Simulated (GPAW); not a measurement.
# SiNi3 (Pm-3m) in GPAW: equation of state with LDA

Aim: the equation of state of SiNi3 with LDA.

Everything below comes from runs of GPAW 26.7.0. Logs are shortened: lines on timing, memory, paths and dates and some standing lists are left out, and cuts for length are marked. The log counts tension as positive stress, the text compression.

### Step 1. The structure

It takes space group Pm-3m (No. 221, cubic). Conventional cell: a = 3.542 Å, b = 3.542 Å, c = 3.542 Å, α = 90.00°, β = 90.00°, γ = 90.00°. Ni (site symmetry 4/mmm) is surrounded by 8 Ni at 2.50 Å and 4 Si at 2.50 Å. Si (site symmetry m-3m) is surrounded by 12 Ni at 2.50 Å.

### Step 2. Equation of state, LDA, collinear spin, ferromagnetic start

Input file run.py:

```python
from ase import Atoms
from ase.eos import EquationOfState
from ase.io import Trajectory
from ase.units import GPa
from gpaw import GPAW, PW

atoms = Atoms(['Ni', 'Ni', 'Ni', 'Si'],
              cell=[[3.542, 0.0, 0.0],
                    [0.0, 3.542, 0.0],
                    [0.0, 0.0, 3.542]],
              scaled_positions=[[0.5, 0.5, 0.0],
                                [0.5, 0.0, 0.5],
                                [0.0, 0.5, 0.5],
                                [0.0, 0.0, 0.0]],
              pbc=True)
atoms.set_initial_magnetic_moments([1.0, 1.0, 1.0, 0.0])

traj = Trajectory('eos.traj', 'w')
volumes, energies = [], []
for x in [0.94, 0.96, 0.98, 1.0, 1.02, 1.04, 1.06]:
    a = atoms.copy()
    a.set_cell(atoms.cell * x**(1 / 3), scale_atoms=True)
    calc = GPAW(mode=PW(600),
                xc='LDA',
                kpts={'size': (6, 6, 6), 'gamma': True},
                occupations={'name': 'fermi-dirac', 'width': 0.05},
                nbands=45,
                convergence={'density': 1e-05, 'energy': 1e-05},
                maxiter=150,
                txt=f'eos-{x:.2f}.txt')
    a.calc = calc
    energies.append(a.get_potential_energy(force_consistent=True))
    volumes.append(a.get_volume())
    p = -a.get_stress()[:3].mean() / GPa
    calc.write(f'eos-{x:.2f}.gpw')
    traj.write(a)
    print(f'{x:.2f} {volumes[-1]:10.4f} A^3 {energies[-1]:14.6f} eV {p:9.3f} GPa', flush=True)

v0, e0, B = EquationOfState(volumes, energies, eos='birchmurnaghan').fit()
print(f'V0 = {v0:.4f} A^3, E0 = {e0:.6f} eV, B0 = {B / GPa:.2f} GPa')
```

Potentials or basis: the program's PAW data sets (release 1.2.1) made for this functional, pw.

The run is started by

```console
$ OMP_NUM_THREADS=1 python run.py
```

Output:

```text
__  _  _
 | _ |_)|_||  |
 |__||  | ||/\| - 26.7.0

Input parameters:
  mode=PW(ecut=600.0),
  convergence={'density': 1e-05, 'energy': 1e-05},
  kpts=MonkhorstPack(size=(6, 6, 6), gamma=True),
  maxiter=150,
  nbands=45,
  occupations=Occupations(name='fermi-dirac', width=0.05),
  xc=XC(name='LDA')

Diagonalizing LCAO Hamiltonian
Converting LCAO to pw mode
   .--------.
  /|        |
 * |        |
 |Ni        |
 | .-Ni-----.
 |/    Ni  /
 Si-------*

Atoms  # Å, Bohr magnetons
|   | symbol |        x |        y |        z |    initial magnetic moments |
|---|--------|----------|----------|----------|-----------------------------|
| 0 |     Ni | 1.734847 | 1.734847 | 0.000000 | ( 0.0000,  0.0000,  1.0000) |
| 1 |     Ni | 1.734847 | 0.000000 | 1.734847 | ( 0.0000,  0.0000,  1.0000) |
| 2 |     Ni | 0.000000 | 1.734847 | 1.734847 | ( 0.0000,  0.0000,  1.0000) |
| 3 |     Si | 0.000000 | 0.000000 | 0.000000 | ( 0.0000,  0.0000,  0.0000) |

Unit cell  # Å
| periodic |        x |        y |        z |  lengths |    angles |
|----------|----------|----------|----------|----------|-----------|
|      yes | 3.469694 | 0.000000 | 0.000000 | 3.469694 | 90.000000 |
|      yes | 0.000000 | 3.469694 | 0.000000 | 3.469694 | 90.000000 |
|      yes | 0.000000 | 0.000000 | 3.469694 | 3.469694 | 90.000000 |

Number of symmetries: 48
Symmetry operations  # r_c * U_cc + t_c -> r_c
|    | kind |            matrix            |
|----|------|------------------------------|
|  0 |  E   |  1, 0, 0,  0, 1, 0,  0, 0, 1 |
|  1 |  σ   |  1, 0, 0,  0, 1, 0,  0, 0,-1 |
|  2 |  σ   |  1, 0, 0,  0, 0, 1,  0, 1, 0 |
|  3 |  C4  |  1, 0, 0,  0, 0, 1,  0,-1, 0 |
|  4 |  C4  |  1, 0, 0,  0, 0,-1,  0, 1, 0 |
|  5 |  σ   |  1, 0, 0,  0, 0,-1,  0,-1, 0 |
|  6 |  σ   |  1, 0, 0,  0,-1, 0,  0, 0, 1 |
|  7 |  C2  |  1, 0, 0,  0,-1, 0,  0, 0,-1 |
|  8 |  σ   |  0, 1, 0,  1, 0, 0,  0, 0, 1 |
|  9 |  C2  |  0, 1, 0,  1, 0, 0,  0, 0,-1 |
| 10 |  C3  |  0, 1, 0,  0, 0, 1,  1, 0, 0 |
| 11 |  S6  |  0, 1, 0,  0, 0, 1, -1, 0, 0 |
| 12 |  S6  |  0, 1, 0,  0, 0,-1,  1, 0, 0 |
| 13 |  C3  |  0, 1, 0,  0, 0,-1, -1, 0, 0 |
| 14 |  C4  |  0, 1, 0, -1, 0, 0,  0, 0, 1 |
| 15 |  S4  |  0, 1, 0, -1, 0, 0,  0, 0,-1 |
| 16 |  C3  |  0, 0, 1,  1, 0, 0,  0, 1, 0 |
| 17 |  S6  |  0, 0, 1,  1, 0, 0,  0,-1, 0 |
| 18 |  σ   |  0, 0, 1,  0, 1, 0,  1, 0, 0 |
| 19 |  C4  |  0, 0, 1,  0, 1, 0, -1, 0, 0 |
| 20 |  C2  |  0, 0, 1,  0,-1, 0,  1, 0, 0 |
| 21 |  S4  |  0, 0, 1,  0,-1, 0, -1, 0, 0 |
| 22 |  S6  |  0, 0, 1, -1, 0, 0,  0, 1, 0 |
| 23 |  C3  |  0, 0, 1, -1, 0, 0,  0,-1, 0 |
| 24 |  S6  |  0, 0,-1,  1, 0, 0,  0, 1, 0 |
| 25 |  C3  |  0, 0,-1,  1, 0, 0,  0,-1, 0 |
| 26 |  C4  |  0, 0,-1,  0, 1, 0,  1, 0, 0 |
| 27 |  σ   |  0, 0,-1,  0, 1, 0, -1, 0, 0 |
| 28 |  S4  |  0, 0,-1,  0,-1, 0,  1, 0, 0 |
| 29 |  C2  |  0, 0,-1,  0,-1, 0, -1, 0, 0 |
| 30 |  C3  |  0, 0,-1, -1, 0, 0,  0, 1, 0 |
| 31 |  S6  |  0, 0,-1, -1, 0, 0,  0,-1, 0 |
| 32 |  C4  |  0,-1, 0,  1, 0, 0,  0, 0, 1 |
| 33 |  S4  |  0,-1, 0,  1, 0, 0,  0, 0,-1 |
| 34 |  S6  |  0,-1, 0,  0, 0, 1,  1, 0, 0 |
| 35 |  C3  |  0,-1, 0,  0, 0, 1, -1, 0, 0 |
| 36 |  C3  |  0,-1, 0,  0, 0,-1,  1, 0, 0 |
[... 95 lines left out ...]
      filter: 1.86  # [Å]
      core: 2.06  # [Å]
    projectors
    | kind |    occ | energy [eV] | rcut [Å] |
    |------|--------|-------------|----------|
    |   3s |  2.000 |     -10.878 |    1.058 |
    |   3p |  2.000 |      -4.162 |    1.058 |
    |    s |        |      16.334 |    1.058 |
    |    p |        |      23.049 |    1.058 |
    |    d |        |       0.000 |    1.058 |

    Using partial waves for Si as LCAO basis

Reference energy: -131760.500793  # eV

eigensolver:
  PPCG
  Converge bands: occupied
  niter=2

density mixing:
  MSR1-Mixer
  Pratt-step length: 0.05
  Maximum mixing coefficient: 0.75
  Old densities: 10
  SVD Regularization: 0.005
  Good broyden scale: 1.0
  Trust region scale: 1.0
  Backstep threshold: 4.0
  History deletion threshold: 6.0
  Fourier metric: weight=20.0, sigma=0.015

occupation numbers:
  Fermi-Dirac:
    width: 0.0500  # eV

poisson solver:
  ecut: 4800.0  # eV

xc functional:
  name: None

convergence criteria:
- Maximum integral of absolute [dens]ity change: 1e-05 electrons / valence electron
- Maximum [total energy] change in last 3 cyles: 1e-05 eV / valence electron
- Maximum integral of absolute [eigenst]ate change: 4e-08 eV^2 / valence electron
maximum number of iterations: 150

SCF iterations
|iter     | |      energy | eigst |  dens |  magmom |
|---------|-|-------------|-------|-------|---------|
|iter:   1| |  -32.798074 | +0.67 |       |  +3.0030|
|iter:   2| |  -32.956668 | -1.20 | -1.10 |  +2.8835|
|iter:   3| |  -33.116557 | -2.90 | -1.19 |  +2.2275|
|iter:   4| |  -33.251033 | -2.63 | -1.27 |  +1.1704|
|iter:   5| |  -33.339660 | -3.39 | -1.67 |  +0.4954|
|iter:   6| |  -33.362841 | -3.65 | -2.01 |  -0.0421|
|iter:   7| |  -33.365111 | -4.51 | -2.26 |  -0.0207|
|iter:   8| |  -33.365023 | -4.90 | -2.56 |  -0.0126|
|iter:   9| |  -33.365007c| -6.69 | -3.36 |  -0.0036|
|iter:  10| |  -33.365007c| -7.84c| -4.00 |  -0.0005|
|iter:  11| |  -33.365007c| -9.22c| -4.71 |  -0.0002|
|iter:  12| |  -33.365007c| -8.58c| -5.26c|  +0.0000|

Converged in 12 steps
Energy contributions relative to reference atoms: (reference = -131760.500793)

Energy contributions:
  Kinetic:          23.026036
  Coulomb:         -14.153650
  Zero:              0.084650
  External:          0.000000
  Xc:              -42.315361
  Entropy:          -0.013364
  Spinorbit:         0.000000
  ----------------------------
  Free energy:     -33.371689
  Extrapolated:    -33.365007

dipole moment: (-14.658147, -14.658147, -14.658147)  # |e|*Ang

Total magnetic moment: (0.000000, 0.000000, 0.000008)

Local magnetic moments
|        x |        y |         z |
|----------|----------|-----------|
| 0.000000 | 0.000000 |  0.000006 |  # Ni   0
| 0.000000 | 0.000000 |  0.000006 |  # Ni   1
| 0.000000 | 0.000000 |  0.000006 |  # Ni   2
| 0.000000 | 0.000000 | -0.000001 |  # Si   3

Fermi level: 9.891
Eigenvalues  # (at kpt = [0.000, 0.000, 0.000])
| band index |      eig [eV] | occ [0-1] |      eig [eV] | occ [0-1] |
|------------|---------------|-----------|---------------|-----------|
|          0 |       -53.521 |     1.000 |       -53.521 |     1.000 |
|        ... |               |           |               |           |
|         17 |         8.195 |     1.000 |         8.195 |     1.000 |
|         18 |         8.195 |     1.000 |         8.195 |     1.000 |
|         19 |         8.844 |     1.000 |         8.844 |     1.000 |
|         20 |         8.844 |     1.000 |         8.844 |     1.000 |
|         21 |         8.844 |     1.000 |         8.844 |     1.000 |
|         22 |         9.222 |     1.000 |         9.222 |     1.000 |
[... 8 lines left out ...]
|         31 |        20.459 |     0.000 |        20.459 |     0.000 |
|         32 |        20.459 |     0.000 |        20.459 |     0.000 |
|        ... |               |           |               |           |
|         44 |        35.655 |     0.000 |        35.655 |     0.000 |

No gap
No difference between direct/indirect transitions

Stress tensor  # eV/Ang^3
|        x |        y |        z |
|----------|----------|----------|
| 0.040474 | 0.000000 | 0.000000 |
| 0.000000 | 0.040474 | 0.000000 |
| 0.000000 | 0.000000 | 0.040474 |

# Writing to eos-0.94.gpw (mode='')
```

stdout:

```text
0.94    41.7709 A^3     -33.371689 eV    -6.485 GPa
0.96    42.6596 A^3     -33.322942 eV   -11.068 GPa
0.98    43.5484 A^3     -33.250278 eV   -15.107 GPa
1.00    44.4371 A^3     -33.156591 eV   -18.663 GPa
1.02    45.3258 A^3     -33.044379 eV   -21.790 GPa
1.04    46.2146 A^3     -32.915901 eV   -24.535 GPa
1.06    47.1033 A^3     -32.773154 eV   -26.939 GPa
<dir> UserWarning: The minimum volume of your fit is not in your volumes.  You may not have a minimum in your dataset!
  warnings.warn(
V0 = 40.6877 A^3, E0 = -33.394036 eV, B0 = 261.34 GPa
```

Wall time 6.4 min (1 thread of Arm Neoverse V2, shared host); peak memory 0.36 GiB.

Results:

```yaml
Equilibrium_volume: "10.17 Å³/atom (rough: see the caveat)"
Bulk_modulus: 261 GPa (rough)
```

Energy against volume, from the lowest point:
| volume (Å³/atom) | energy (meV/atom) |
| --- | --- |
| 10.443 | 0.00 |
| 10.665 | 12.19 |
| 10.887 | 30.35 |
| 11.109 | 53.77 |
| 11.331 | 81.83 |
| 11.554 | 113.95 |
| 11.776 | 149.63 |

Caveat: the minimum lies near or beyond the end of the volumes run; the stock nickel data set gives pressures a few GPa off other programs.
